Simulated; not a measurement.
Zn2SeS (P-4m2) from a database structure, relaxed with r2SCAN in a PAW code: space group P-4m2 (No. 115), tetragonal; conventional cell a = 3.909 Å, c = 5.523 Å, 21.10 Å³ an atom. Zn has 2 S at 2.35 Å and 2 Se at 2.43 Å; Se has 4 Zn at 2.43 Å; S has 4 Zn at 2.35 Å. The primitive cell holds 4 atoms in 84.39 Å³. The values are computed, non-magnetic, and not measurements.

Computed values: PBE gives a gap of 1.62 eV and PBE0 (25 % exact exchange) 3.43 eV; one over PBE's mean ε∞ is 0.152. HSE06+SOC (4×4×4) gives a least gap of 2.67 eV, direct. r2SCAN's ε∞ is 5.91.

Task: What is the density?

Result: The cell holds 2 Zn, 1 Se, 1 S: M = 2×65.380 + 1×78.971 + 1×32.060 = 241.79 u in V = 84.39 Å³. ρ = 1.66054 × M/V = 1.66054 × 241.79/84.39 = 4.758 g/cm³, for the static r2SCAN lattice.

Task: Taking the gap as linear in the share of unscreened exchange, estimate the gap of the hybrid whose share is 1/ε∞.

Result: The slope is (3.43 − 1.62)/0.25 = 7.24 eV per unit share, so E_g ≈ 1.62 + 7.24 × 0.152 = 2.72 eV. The run with that share gives 2.70 eV (4×4×4 mesh), -0.02 eV from the straight line.

Task: At what wavelength does absorption set in by HSE06+SOC, excitons left aside?

Result: λ = 1239.84 eV nm/E: 464 nm for the least gap. The direct edge lies in the visible range.

Task: What refractive index and reflectivity at normal incidence follow, below the gap and above the phonons?

Result: n = √5.91 = 2.431; R = ((n − 1)/(n + 1))² = (1.431/3.431)² = 17.4 % a face.

Only the levels marked +SOC include spin-orbit coupling.

The meshes of the hybrids are coarse, so their gaps aren't converged to the digits shown.

Run times: 9 timed runs behind this (inputs of 4 atoms) took 4.4 s to 9 min of wall time each (median 35 s), on 2 threads of Intel Xeon Platinum 8488C (Sapphire Rapids). For example: PBE band structure, 6 s; PBE relaxation, 8.9 s; r2SCAN relaxation, 19 s; PBE0 single point, 58 s. Each time covers all that its run computed. The hosts were shared, so the times are rough. The program was a development build.
